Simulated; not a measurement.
# MgB2: stiffness from a series of strains

```
CELL_PARAMETERS angstrom
3.08500 0.00000 0.00000
-1.54250 2.67169 0.00000
0.00000 0.00000 3.52300
ATOMIC_POSITIONS crystal
Mg 0.00000 0.00000 0.00000
B 0.33333 0.66667 0.50000
B 0.66667 0.33333 0.50000
```

Atoms are numbered in the order listed.

The cell is COD entry 1000026, as deposited and not checked against the literature; nothing was relaxed.

These are results of an electronic-structure code, DFT, PBE, all-electron LAPW, scalar-relativistic, not measurements.

Sampling and basis: a Γ-centred 12×12×9 k mesh, Fermi–Dirac smearing of 0.05 eV, basis error target 0.5 meV/atom, no spin polarisation.

The strain is applied along the Cartesian axes of the cell as listed (the other components stay zero). Fractional coordinates are held (clamped ions).

σ is the change of stress from the unstrained cell, whose pressure is -1.08 GPa (positive in compression); in σ tension is positive, so slopes are stress–strain coefficients at that pressure. In a metal the k mesh adds noise.

Only quantities that a quadratic follows smoothly over the whole series are listed; rougher ones are left out.

```
    εzz  σzz (GPa)  σxx (GPa)
-0.0300      -8.75      -0.84
-0.0200      -5.71      -0.52
-0.0100      -2.75      -0.27
 0.0000       0.00       0.00
 0.0100       2.54       0.30
 0.0300       7.17       0.89
```

Fit the series and read off the stiffness at zero strain.

Least-squares fits y = p0 + p1 x + p2 x² to the rows give σzz (GPa): p1 = 266, p2 = -870; σxx (GPa): p1 = 28.5, p2 = 19. So C33 = 266 GPa and C13 = 29 GPa, for these axes.

One run, at εzz = 0.0200, is withheld. Predict its row.

The fits give 4.95, 0.59; the run gave 4.91, 0.60.

Run times: 7 timed runs behind this (inputs of 3 atoms) needed 6.2 to 14 s of wall time each (median 11 s), on one thread of Arm Neoverse V2 or Intel Xeon Platinum 8488C (Sapphire Rapids), where recorded. Launch command of the longest: `dft run input.yaml --threads 1 --pin off --max-ram 6144MiB --backend cpu --events-out ev --progress --plain --runs-dir out`. Some hosts were shared, and the program was a development build.
